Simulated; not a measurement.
## Rigid cleavage in ZrS

Computed with DFT PBEsol, scalar-relativistic, plane waves, PAW. Settings: plane waves to 420 eV, k-mesh 12×16×6 (Γ-centred), Gaussian smearing 0.15 eV. No spin polarisation. Energies are free energies at this smearing, counted from the undisturbed cell; pressure is positive in compression.

Reference structure (relaxed at this level; it needn't be the usual structure):

```
Zr S
1.0
     5.16615    0.00000    0.00000
     0.00000    2.58308   -2.58308
     0.00000    7.74923    7.74923
Zr S
6 6
Cartesian
  0.0000 1.9372 1.9372
  2.5831 4.5203 1.9372
  0.0000 4.5203 4.5203
  2.5831 7.1033 4.5203
  0.0000 7.1033 7.1033
  2.5831 1.9372 -0.6459
  2.5831 1.9372 1.9372
  0.0000 4.5203 1.9372
  2.5831 4.5203 4.5203
  0.0000 7.1033 4.5203
  2.5831 7.1033 7.1033
  0.0000 1.9372 -0.6459
```

The cut lies on the cell's a–b face, a (0 1 1) plane (indices in the standard cell, whose axes needn't be the Cartesian ones shown) of area 18.87 Å², between layers 1.83 Å apart. Vector c is lengthened by d along the normal with the atoms' Cartesian places fixed: one unrelaxed cut a cell. The cell is metallic on the mesh throughout.

| d (Å) | energy (J/m²) | traction dE/dd (GPa) |
| --- | --- | --- |
| 0.00 | 0.00 | -0.2 |
| 0.50 | 0.60 | 17.4 |
| 1.00 | 1.39 | 12.9 |
| 2.00 | 2.18 | 4.7 |
| 3.00 | ? | ? |

Problem. Give the withheld values.

Solution. energy (J/m²) at d (Å) = 3.00: 2.49; traction dE/dd (GPa) at d (Å) = 3.00: 1.9.

Cost: 5 runs of about 8.8 core-minutes in all, on Intel Xeon 6975P-C (Granite Rapids) (shared hosts).